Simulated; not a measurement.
# CaCu$_{2}$S$_{2}$ in the program, settings compared

Run with:

```bash
dft run input.yaml --threads 1 --pin off --max-ram 2560MiB --backend cpu --events-out ev --progress --plain --runs-dir out
```

The input file (plane waves):

```yaml
crystal:
  lattice:
    - [1.97138333, 3.414536, 0.0]
    - [5.91415, -3.414536, 0.0]
    - [0.0, 0.0, 6.52758044]
  atoms:
    - { symbol: Cu, position: [0.0, 0.3333, 0.37649] }
    - { symbol: Cu, position: [0.5, 0.8333, 0.37649] }
    - { symbol: Cu, position: [0.0, 0.6667, 0.62351] }
    - { symbol: Cu, position: [0.5, 0.1667, 0.62351] }
    - { symbol: Ca, position: [0.0, 0.0, 0.0] }
    - { symbol: Ca, position: [0.5, 0.5, 0.0] }
    - { symbol: S, position: [0.0, 0.3333, 0.7463] }
    - { symbol: S, position: [0.5, 0.8333, 0.7463] }
    - { symbol: S, position: [0.0, 0.6667, 0.2537] }
    - { symbol: S, position: [0.5, 0.1667, 0.2537] }
  symmetry: { tolerance: 0.0003 }
kpoints:
  mp_grid: { grid: [5, 3, 3], shift: [0, 0, 0] }
magnetization:
  spin_polarized: false
scf:
  occupations: { method: fermi_dirac }
hamiltonian:
  pseudopotentials: { kind: paw }
  xc: r2scan
basis:
  ecutwfc: 500
output:
  forces: true
  stress: true
  eigenvalues: true
```

Origin of the cell: a database entry, scaled a little.

The smearing width isn't typed, so it takes its default of 0.1 eV.

Output of this run (shortened):

```
Warning: crystal.lattice misses the space group found at crystal.symmetry.tolerance 3.0e-4 in a digit that the deck types, which is why this is a warning: making the lattice exact moves one o […]
Pseudopotentials: kind: paw
Pseudopotential: Cu, paw, valence charge 19, recommended cutoff 500 eV (meta_gga), Cu.paw
Pseudopotential: Ca, paw, valence charge 10, recommended cutoff 500 eV (meta_gga), Ca.paw
Pseudopotential: S, paw, valence charge 6, recommended cutoff 500 eV (meta_gga), S.paw
Functional definition: r2SCAN
  exchange = r2scan_x(k0 = k0, k1 = k1, a1 = a1)
  correlation = r2scan_c
Crystal: 10 atoms, lattice volume = 175.758 Å³
Basis set: ecut = 500 eV, 4461 PW (Γ), exchange–correlation on 120×200×192 points (64 copies of the dense FFT grid, shifted against one another)
Bands: 72, of which v1, the nominal top of the filled ones, is band 60 counted from 1 (59 counted from 0)
[… 12 lines left out …]
Initial density: superposition of atomic densities (neutral atoms: chi_scale 0, normalization atom), corrected by the library's trained network
Functional: x = r2scan, c = r2scan; τ floored in thin density (d = 2e-4 eV/Å³)
SCF iter   1: F=—  HF=-33802.532162 eV  Δρ=2.93e-2  dr2=9.99e-1  dr2_τ=2.45e-2
SCF iter   2: F=—  HF=-33802.631171 eV  Δρ=1.80e-2  dr2=3.14e-1  dr2_τ=7.75e-3  defer=48
SCF iter   3: F=—  HF=-33802.513396 eV  Δρ=6.38e-3  dr2=5.78e-2  dr2_τ=4.21e-4  defer=33
SCF iter   4: F=—  HF=-33802.502934 eV  Δρ=9.62e-4  dr2=1.09e-3  dr2_τ=9.52e-5  defer=30
SCF iter   5: F=—  HF=-33802.503731 eV  Δρ=4.34e-4  dr2=3.29e-4  dr2_τ=1.36e-5  defer=16
SCF iter   6: F=—  HF=-33802.503784 eV  Δρ=2.08e-4  dr2=8.87e-5  dr2_τ=9.50e-7  defer=16
SCF iter   7: F=—  HF=-33802.503682 eV  Δρ=7.38e-5  dr2=9.95e-6  dr2_τ=6.36e-8  defer=16
SCF iter   8: F=-33802.503681 eV  HF=-33802.503681 eV  Δρ=5.49e-6  dr2=9.42e-8  dr2_τ=1.86e-9
SCF 1 converged in 8 iterations: F = -33802.503681 eV  dr2 = 9.42e-8
SCF converged after 8 iterations
Free energy (F): -33802.503681 eV
Harris-Foulkes:  -33802.503681 eV  (|F-HF|=1.46e-8)
Internal energy: -33802.503599 eV  (E = F + TS)
E sigma→0 (E₀):  -33802.503640 eV
Entropy (-TS):   -0.000081 eV (-0.008 meV/atom)
Fermi energy:    10.679235 eV
--- Per-component energies (eV) ---
  E_band       = -2180.841775
  E_kinetic    = 2189.261139
  E_local      = -24933.794588  (includes V_loc(G=0)·N_el)
  E_nonlocal   = 1868.070642
  E_hartree    = 11032.647688
  E_xc         = -973.340357
  E_vxc        = -1258.683604  (∫ρ·V_xc dr)
  E_paw        = -10920.415203  (= ΣΔE_a)
  E_vpaw       = -2185.845717  (= ΣTr[D̂ρ^β])
  E_aug_tail   = 0.000605  (compensation charges beyond the density's cutoff)
  E_vtau       = 74.888047  (kinetic-family band-sum trace: ∫τ·v_τ [+ j·A + Jᵃ·Aᵃ] dr)
  E_ewald      = -12062.848695
  E_core_change = -2.084829  (= ΣΔE_core)
  E_smearing   = -0.000081  (= −TS)
  Σ components = -33802.503681   (vs F -33802.503681, Δ=0.00e0)
--- Forces (eV/Å), atoms counted from 1 ---
  atom   1  Cu     0.001753    -0.001012     0.036638
[… 4 lines left out …]
  atom   6  Ca     0.000000     0.000000     0.000000
  atom   7  S      0.003063    -0.001768    -0.346098
  atom   8  S      0.003063    -0.001768    -0.346098
  atom   9  S     -0.003063     0.001768     0.346098
  atom  10  S     -0.003063     0.001768     0.346098
  max |Σ_I F_I| component: 6.94e-18 eV/Å
--- Stress (GPa, compression-positive) ---
       -2.487248       0.016285      -0.002372
        0.016285      -2.468444       0.001370
       -0.002372       0.001370      -2.135212
  P = ⅓ Tr σ = -2.3636 GPa (-23.636 kbar)
```

The same input was run again with these changes:

1. `hamiltonian.dispersion` default → d3bj; `hamiltonian.xc` r2scan → pbe; `basis.xc_grid` default → 4
2. `scf.occupations.width` default → 0.025; `basis.xc_grid` default → 4
3. `scf.convergence.dr2_threshold` default → 1.0e-05; `scf.initial_density.chi_scale` default → 0.3
4. `total_charge` default → -1

| run | end | SCF iterations | P (GPa) | max force component (eV/Å) | moment (μB) | ΔE(σ→0) (meV/atom) |
| --- | --- | --- | --- | --- | --- | --- |
| base | converged | 8 | -2.36 | 0.346 | – | 0 |
| 1 | converged | 7 | -4.69 | 0.274 | – | – |
| 2 | converged | 8 | -2.36 | 0.346 | – | 0.00 |
| 3 | converged | 11 | -2.37 | 0.346 | – | 0.00 |
| 4 | converged | 10 | – | 0.342 | – | – |

Energies are compared only where functional, datasets, charge and starting cell are the same.

Run 3: the SCF threshold is loose for forces.
Run 4: charged cell with a uniform background, whose pressure depends on convention; no moments, though an odd count or open d shells may carry them; the k mesh is coarse if the cell is a metal.

The base run took 29 s of wall time on 1 CPU thread(s) of a shared host, from the program's own first density.
